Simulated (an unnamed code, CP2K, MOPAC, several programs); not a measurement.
Energy against volume for Rb₂PdBr₆ (started from an entry of an open crystallographic database), at fixed shape and fractional coordinates, computed by several methods (PBE and r2SCAN, where shown, with plane waves in the unnamed code); the cell shown is that of r2SCAN. With free coordinates or axes held, a curve is too stiff, and on another method's shape its minimum isn't the method's own volume. Space group Fm-3m (No. 225), cubic; a = 10.485 Å in the conventional setting, 32.02 Å³ an atom. Rb has 12 Br at 3.71 Å; Pd has 6 Br at 2.49 Å; Br has 1 Pd at 2.49 Å and 4 Rb at 3.71 Å. Calculated for a static, non-magnetic cell. Energies count from each curve's lowest point; fits are third-order Birch-Murnaghan.

```xyz
9
Lattice="0.0000 5.2425 5.2425 5.2425 0.0000 5.2425 5.2425 5.2425 0.0000" Properties=species:S:1:pos:R:3 pbc="T T T"
Rb    2.6213    2.6213    2.6213
Rb    7.8638    7.8638    7.8638
Pd    0.0000    0.0000    0.0000
Br    2.4900    5.2425    5.2425
Br    5.2425    2.4900    5.2425
Br    7.9950    5.2425    5.2425
Br    5.2425    7.9950    5.2425
Br    5.2425    5.2425    2.4900
Br    5.2425    5.2425    7.9950
```

Q: PBE/DZVP (CP2K), on the shape of the cell shown, gives
```csv
V (Å³/atom),E (meV/atom)
28.177,112.58
30.098,42.19
32.019,8.25
33.940,0.00
35.861,9.85
```
What equilibrium volume and bulk modulus follow?

A: V₀ = 33.75 Å³ an atom and B₀ = 27 GPa.

PBE/SZV (CP2K), on the shape of the cell shown:

| V (Å³/atom) | E (meV/atom) |
| --- | --- |
| 28.177 | 266.24 |
| 30.098 | 141.83 |
| 32.019 | 64.37 |
| 33.940 | 20.29 |
| 35.861 | 0.00 |

The lowest point is an end point, so the minimum isn't bracketed.

light PBE (260 eV, its own mesh), on the shape of the cell shown:
```
V (Å³/atom)  E (meV/atom)
     29.458         68.05
     30.738         39.00
     32.019          4.23
     33.300          0.00
     34.581         22.90
     35.861         25.76
```
The points scatter about a smooth fit, as a low cutoff and a light mesh can make them, so no fit is quoted.

r2SCAN, on the shape of its own relaxed cell:
```csv
V (Å³/atom),E (meV/atom)
30.098,13.18
31.058,3.04
32.019,0.00
32.980,2.85
33.940,10.60
```
V₀ = 32.01 Å³ an atom and B₀ = 33 GPa.

PM7 (MOPAC), on the shape of the cell shown, as a cluster of 36 atoms at the zone centre:

| V (Å³/atom) | E (meV/atom) |
| --- | --- |
| 28.177 | 141.15 |
| 30.098 | 33.63 |
| 32.019 | 0.00 |
| 33.940 | 14.25 |
| 35.861 | 60.65 |

V₀ = 32.28 Å³ an atom and B₀ = 63 GPa.

Wall-clock times, where recorded: PBE single point in the unnamed code (6 runs, 9 atoms), 0.81 to 1.7 s each on 2 threads; r2SCAN single point in the unnamed code (5 runs, 9 atoms), 8.3 to 9.7 s each on 2 threads. They ran on Arm Neoverse V2. The hosts were shared, and the unnamed code was a development build.
